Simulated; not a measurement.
# ZrRe₂: reading a single point

```
Zr Re
1.0
     5.23302    0.00000    0.00000
    -2.61651    4.53193    0.00000
     0.00000    0.00000    8.54730
Zr Re
4 8
Direct
  0.33330 0.66670 0.05800
  0.66660 0.33330 0.55800
  0.33330 0.66670 0.44200
  0.66670 0.33340 0.94200
  0.83300 0.66600 0.25000
  0.16700 0.83300 0.75000
  0.33400 0.16700 0.25000
  0.16700 0.33400 0.75000
  0.83300 0.16700 0.25000
  0.66600 0.83300 0.75000
  0.00000 0.00000 0.00000
  0.00000 0.00000 0.50000
```

Level: PBE, no spin polarisation; 420 eV; 8×8×4 Γ-centred mesh; fermi-dirac occupations (width 0.0186 eV); the program, fixed geometry.

Q: Is there a gap?

A: It is a metal, with about 11 states/eV a cell as the mean within 0.25 eV of the Fermi level, mostly Re d (61 %) and Zr d (30 %).

Q: Describe some of the short contacts.

A: Re–Re at 2.61 Å: least valence density 0.54 e/Å³ and ELF 0.38 there. Zr–Re at 3.03 Å: least valence density 0.24 e/Å³ and ELF 0.24 there. Zr–Zr at 3.18 Å: least valence density 0.15 e/Å³ and ELF 0.12 there. These are pseudo-fields; inside the PAW spheres they differ from the all-electron ones.

Q: Which atom feels the largest force, and which way?

A: The largest is on Re5 (and as large on other atoms): 1.62 eV/Å, components (0.00, -1.62, 0.00). It makes 30° with the line to a nearest neighbour, Re9 at 2.61 Å, pointing towards it.

Q: Is the cell too large or too small?

A: The pressure is 11.1 GPa (compression positive), so with the atoms held at these fractions the cell would first expand; the forces are large, so a full relaxation may end otherwise. The principal stresses 10.1, 10.1, 12.9 GPa differ, so its shape would change too.

Origin: a database entry at a rescaled volume. Caveats: atoms or cell far from equilibrium.

Cost: 5.1 min on 1 thread of Intel(R) Xeon(R) Platinum 8375C CPU @ 2.90GHz (Ice Lake) (shared host), peak memory 1.1 GiB (start from a saved density). The time holds forces, stress, Bader, DOS, bands, ELF.
